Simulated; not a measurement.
**BaZn2As2: band structure with r2SCAN**

Crystal: BaZn2As2.

```
Ba As Zn
1.0
    -2.05379    2.05379    6.81097
     2.05379   -2.05379    6.81097
     2.05379    2.05379   -6.81097
Ba As Zn
1 2 2
Direct
  0.00000 0.00000 0.00000
  0.36139 0.36139 0.00000
  0.63861 0.63861 0.00000
  0.25000 0.75000 0.50000
  0.75000 0.25000 0.50000
```

The cell is a database's computed one.

| Item | Value |
| --- | --- |
| Program | unnamed code |
| Task | band structure |
| Functional | r2SCAN |
| Potentials or basis | built-in PAW |
| Cutoff | 500 eV (not typed: the program's choice for these potentials) |
| k mesh | 7 × 7 × 7 |
| Occupations | fermi-dirac, width 0.05 eV |
| Spin | spin-orbit coupling, no magnetisation |
| Path | [["G", "X", "Y", "S", "G", "Z", "S1", "N", "P", "Y1", "Z"], ["X", "P"]] |
| Points for each segment of the path | 14 |

- Pressure: 0.2 GPa
- Largest force: 0.059 eV/Å
- Band gap on the k mesh: none (metal or under the smearing width)

Forces on the atoms (eV/Å):
```
Ba   0.000  0.000  0.000
As   0.000  0.000  0.059
As   0.000  0.000 -0.059
Zn   0.000  0.000  0.000
Zn   0.000  0.000  0.000
```

Levels at the corners of the path, in eV from the Fermi level:
| point | band 62 | band 63 | band 64 | band 65 | band 66 | band 67 |
| --- | --- | --- | --- | --- | --- | --- |
| Γ | -0.16 | 0.04 | 0.04 | 0.53 | 0.53 | 0.93 |
| X | -2.89 | -2.42 | -2.42 | 1.34 | 1.34 | 1.84 |
| Y | -2.92 | -2.43 | -2.43 | 1.46 | 1.46 | 1.98 |
| S | -1.31 | -0.73 | -0.73 | 0.87 | 0.87 | 1.87 |
| Γ | -0.16 | 0.04 | 0.04 | 0.53 | 0.53 | 0.93 |
| Z | -0.63 | -0.47 | -0.47 | 0.02 | 0.02 | 1.04 |
| S1 | -1.31 | -0.73 | -0.73 | 0.87 | 0.87 | 1.87 |
| N | -1.38 | -0.90 | -0.90 | 1.15 | 1.15 | 2.05 |
| P | -3.19 | -2.52 | -2.52 | 2.19 | 2.19 | 2.24 |
| Y1 | -2.92 | -2.43 | -2.43 | 1.46 | 1.46 | 1.98 |
| Z | -0.63 | -0.47 | -0.47 | 0.02 | 0.02 | 1.04 |
| X | -2.89 | -2.42 | -2.42 | 1.34 | 1.34 | 1.84 |
| P | -3.19 | -2.52 | -2.52 | 2.19 | 2.19 | 2.24 |

Wall time 4 min on 2 threads of Intel(R) Xeon(R) Platinum 8488C (Sapphire Rapids), on a shared host, peak memory 2 GiB.

The gap isn't set beside the measured one, since this odd mesh misses points on the zone boundary.

Caveat: the PAW data sets come from PBE, with cores solved anew for the run's functional, which leaves a small shift of forces and pressure.
